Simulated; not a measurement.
A crystal relaxed with r2SCAN has space group Cm (No. 8) and a = 8.753 Å, b = 5.594 Å, c = 5.045 Å, β = 118.8°.

| atom | site | x | y | z |
| --- | --- | --- | --- | --- |
| Xx | 2a | 0.4919 | 0.0000 | 0.8375 |
| Xx | 4b | 0.6632 | 0.8391 | 0.4847 |
| Xx | 4b | 0.3314 | 0.1624 | 0.5046 |
| Xx | 2a | 0.3066 | 0.0000 | 0.1806 |
| Xx | 2a | 0.6900 | 0.0000 | 0.8118 |
| Xx | 4b | 0.5575 | 0.7457 | 0.6948 |
| Xx | 4b | 0.4393 | 0.2568 | 0.2992 |
| Xx | 2a | 0.0005 | 0.0000 | 0.9891 |
| C | 2a | 0.5030 | 0.0000 | 0.1750 |
| C | 2a | 0.1242 | 0.0000 | 0.8816 |
| C | 2a | 0.8795 | 0.0000 | 0.1040 |

With r2SCAN the valence top lies at Y₂ and the conduction bottom at A, 3.22 eV higher; the smallest vertical gap, at A, is 3.48 eV. A second conduction valley, at M₂, lies only 19 meV higher, so their order isn't settled. The HSE06 gap is indirect, 3.80 eV (Y₂ to A), below the direct gap of 4.15 eV at Y₂. With PBE the valence top lies at Y₂ and the conduction bottom at A, 2.92 eV higher; the smallest vertical gap, at A, is 3.12 eV. A second conduction valley, at V₂, lies only 28 meV higher, so their order isn't settled. Meshes: r2SCAN 6×6×6, HSE06 4×4×4, PBE 6×6×6. r2SCAN's ε∞ is 6.8 along x and y, 6.7 along z.

**Question.** Which element is Xx?
A. Ga
B. Al
C. B
D. Tl

**Answer.** C. Xx is B: B4C (Cm) from a database structure. B has 1 C at 1.66 Å and 5 B at 1.80–1.83 Å; B has 5 B at 1.74–1.80 Å and 1 C at 1.76 Å; B has 6 B at 1.74–1.83 Å; B has 2 C at 1.58–1.73 Å and 4 B at 1.76–1.79 Å; B has 1 C at 1.60 Å and 5 B at 1.75–1.80 Å; B has 1 C at 1.61 Å and 5 B at 1.75–1.81 Å; B has 2 C at 1.61–1.76 Å and 4 B at 1.75–1.80 Å; B has 2 C at 1.43 Å (further sites aren't listed).

(Simulation; spin polarisation is off.)

The meshes of the hybrids are coarse, so their gaps aren't converged to the digits shown.

For a response run the program warns that the ground state's bands aren't all converged, so ε∞ carries an extra error.

Cost: 7 timed runs behind this (inputs of 15 atoms) took 14 s to 2.8 min of wall time each (median 23 s), on one NVIDIA H100 GPU, with 2 threads of AMD EPYC 7R13 (Zen 3). Of these: PBE relaxation, 14 s; PBE band structure, 15 s; r2SCAN relaxation, 16 s; r2SCAN single point, 23 s; HSE06 single point, 83 s. Each time covers all that its run computed. The hosts were shared, so the times are rough. The program was a development build.
